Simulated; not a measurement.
**LiAg: what symmetry allows forces and stress to be**

```
Li Ag
1.0
     3.09808   -0.03168   -0.00865
    -0.03168    3.09808   -0.00865
    -0.00865   -0.00865    3.09305
Li Ag
1 1
Cartesian
  -0.0308 -0.0308 0.0391
  1.5597 1.5597 1.4988
```

These are results of DFT PBE, scalar-relativistic, plane waves, PAW, not measurements.

Settings: cutoff 420 eV, Γ-centred mesh 12×12×12 on the computed 2-atom cell, Gaussian smearing of 0.10 eV; no spin polarisation.

This distorted cell has space group Cm, with 2 operations.

Task: Without a calculation: in which directions can each atom feel a force?

Result: A force must be left unchanged by every operation that keeps its atom in place, so it lies in the space that those operations leave fixed. Atoms that the group maps onto each other feel forces of one size.
| atom | site symmetry | operations at the site | equivalent to atom | allowed force (Cartesian) |
| --- | --- | --- | --- | --- |
| Li1 | m | 2 | 1 | in the plane normal to (0.71, -0.71, 0.00) |
| Ag2 | m | 2 | 2 | in the plane normal to (0.71, -0.71, 0.00) |

That leaves 4 independent force components of 6, tied by 2 conditions that the forces sum to zero, so 2 remain. A relaxation in this cell that keeps the symmetry moves the atoms in these directions alone.

Task: And the stress tensor?

Result: It must be invariant under the point group, which leaves 4 independent components: xx = yy, yz = xz.

Task: Do the computed values obey this?

Result: Yes. Forces (eV/Å):
```
Li1  0.190  0.190 -0.223
Ag2 -0.190 -0.190  0.223
```

Stress (GPa, compression positive, xx yy zz yz xz xy): 3.98 3.98 3.94 0.00 0.00 0.77. The program imposes the same operations on density, forces and stress, so this confirms the analysis and is no independent test of the calculation.

Timing: the PBE single point behind this (2 atoms in its input) needed 19 s on one thread (processor not recorded). The command was `dft run input.yaml --threads 1 --pin off --max-ram 1331MiB --backend cpu --events-out ev --progress --plain --runs-dir out`. The program was a development build.
